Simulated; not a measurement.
Runs of the program on CsI. Symmetry: Pm-3m, No. 221, cubic system. Conventional cell: a = 4.567 Å, b = 4.567 Å, c = 4.567 Å, α = 90.00°, β = 90.00°, γ = 90.00°. Cs (site symmetry m-3m) is surrounded by 8 I at 3.95 Å. Around I (site symmetry m-3m) lie 8 Cs at 3.95 Å.

| task | level | potentials or basis | spin | fixed moment (μB) | cell | k mesh | cutoff (eV) | smearing | optics k mesh | broadening | scf algorithm | basis error allowed | other keys | mesh quality | gap on the mesh (eV) | pressure (GPa) |
| --- | --- | --- | --- | --- | --- | --- | --- | --- | --- | --- | --- | --- | --- | --- | --- | --- |
| band structure | RPBE+D3(BJ)+ATM | all-electron LAPW, non-relativistic | collinear, random start | 1.0 | as given | 6 × 6 × 6 | 90 | fermi-dirac 0.1 eV | - | - | - | 0.001 eV/atom | - | not flagged | - | -5.9 |
| single point | PBE | all-electron LAPW, scalar-relativistic | off | - | as given | 3 × 3 × 3 | 79 | fermi-dirac 0.04 eV | - | - | - | 0.003 eV/atom | - | coarse | 3.97 | 0.9 |
| electrostatic potential | r2SCAN+rVV10 | all-electron PAW datasets made for the crystal | off | - | volume scaled by 0.8 | 6 × 6 × 6 | 300 | cold 0.05 eV | - | - | - | - | - | not flagged | 4.12 | 4.9 |
| single point | PBE | all-electron LAPW, scalar-relativistic | off | - | as given | 4 × 4 × 4 | 79 | fermi-dirac 0.04 eV | - | - | - | 0.003 eV/atom | - | not flagged | (b) | 0.8 |
| projected density of states | rPW86-PBE+rVV10 | all-electron PAW datasets made for the crystal | off | - | atoms moved at random, drawn with an rms of 0.02 Å | 6 × 6 × 6 | 180 | gaussian 0.05 eV | - | - | - | - | - | not flagged | 3.58 | -0.3 |
| density of states | PBE-LDA | all-electron LAPW, non-relativistic | collinear, random start | - | as given | 6 × 6 × 6 | 83 | cold 0.1 eV | - | - | direct_min | 0.002 eV/atom | scf.algorithm = direct_min | not flagged | (a) | 3.3 |
| single point | LDA | all-electron LAPW, point nuclei | collinear, ferromagnetic start | 1.0 | cell strained at random at fixed volume | 6 × 6 × 6 | 100 | gaussian 0.05 eV | - | - | - | 0.0005 eV/atom | - | not flagged | - | -0.7 |

**Question.** Estimate the missing entries.

**Answer.** (a) 4.20; (b) 3.89.

Caveats: some runs use coarse meshes; spin-orbit coupling is left out, which moves the levels of the heavy elements (some runs); relativity is left out, which matters for the heavier elements (some runs); the total moment is fixed, so each spin has its own Fermi level (some runs); the program warned that the printed levels may be off, so bands, gaps and densities of states are rough (some runs); the starting moments weren't kept (some runs).

A k mesh can miss the band edges, and the runs leave out spin-orbit coupling on Cs, I.

The runs don't all hold the same shells in valence.

Cost: 7 timed runs behind this (inputs of 2 atoms) took 1.1 to 36 s of wall time each (median 9.8 s), on one thread of Intel Xeon 6975P-C (Granite Rapids). Of these: PBE single point (2 runs), 1.1 to 1.6 s each; LDA single point, 36 s. Launch command: `dft run input.yaml --threads 1 --pin off --max-ram 2560MiB --backend cpu --events-out ev --progress --plain --runs-dir out`. This isn't a like-for-like benchmark. The hosts were shared with other jobs. The program was a development build.
